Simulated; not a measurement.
# How much do the gradients of Cu2O with fluorine replacing O depend on the method?

Cell: a supercell of Cu2O (cuprite type, Pn-3m) built from a structure deposited in the COD, with the ions relaxed around the defect (PBE).

Space group I-43m (No. 217); a = 8.5200 Å.

| site | Wyckoff | site symmetry | x | y | z |
| --- | --- | --- | --- | --- | --- |
| Cu1 | 8c | .3m | 0.1339 | 0.1339 | 0.1339 |
| Cu2 | 24g | ..m | 0.1156 | 0.1156 | 0.6385 |
| F | 2a | -43m | 0.0000 | 0.0000 | 0.0000 |
| O18 | 6b | -42.m | 0.0000 | 0.0000 | 0.5000 |
| O21 | 8c | .3m | 0.2595 | 0.2595 | 0.2595 |

One atom of each set is listed; the run and its k-mesh use a cell of 24 atoms with edges of 7.38, 7.38, 7.38 Å.

First run. All values are calculated (DFT, PBE, plane waves and PAW, scalar-relativistic, collinear spin, 420 eV cutoff, Γ-centred 3×3×3 k-points, Fermi–Dirac smearing 0.01 eV), not measured. Start moments as typed (μB): 1 on each F, none on the rest.

```
site  V_zz (10²¹ V/m²)     η
 Cu1             -3.71  0.00
 Cu2             -5.92  0.03
   F              0.00     –
 O18              3.27  0.00
 O21              0.97  0.00
```

Second run. The same atoms and settings, except that the functional is r2SCAN and the cutoff is 500 eV.

Task: What does the second run give?

Result: 

```csv
site,V_zz,η,change of V_zz
Cu1,-5.60,0.00,-1.89
Cu2,-8.40,0.01,-2.48
F,0.00,–,0.00
O18,3.23,0.00,-0.04
O21,0.97,0.00,0.00
```

The largest change of V_zz is on Cu2, from -5.92 to -8.40. In per cent, |V_zz| changes by +42 to +51 on Cu, -1 on O (all sites that start above 2).

The defect repeats with the cell of 24 atoms, so it feels its images: sites between two images don't show the values beside a lone defect, and zeros or small values of η there can come from the images' arrangement. Cu carries a gradient in the pure host already, so the values there aren't the defect's effect alone. The relaxation keeps the site symmetry -43m of the start, so the impurity can't leave its site; a distortion that would localise the partly filled state isn't explored. The defect cell has no gap above 0.1 eV on its mesh, so the values can hang on the smearing and the k-mesh. Semilocal functionals underestimate gradients at Cu(I) with two or three neighbours, in Cu₂O by a fifth to nearly a half. The start moments die out, and the run ends without spin.
For the first run: The cell keeps the host's lattice, where the PBE pressure is 7 GPa.
For the second run: The program didn't check the stability of this electronic state in full, so a lower one may lie near.

Timing: of two timed runs behind this (inputs of 24 atoms), the shorter took 73 s of wall time and the longer 2.2 min, on 4 threads of Arm Neoverse V2. Launch command: `dft run input.yaml --threads 4 --pin off --max-ram 8192MiB --backend cpu --events-out ev --progress --plain --runs-dir out`. The machines were shared, and the program was a development build.
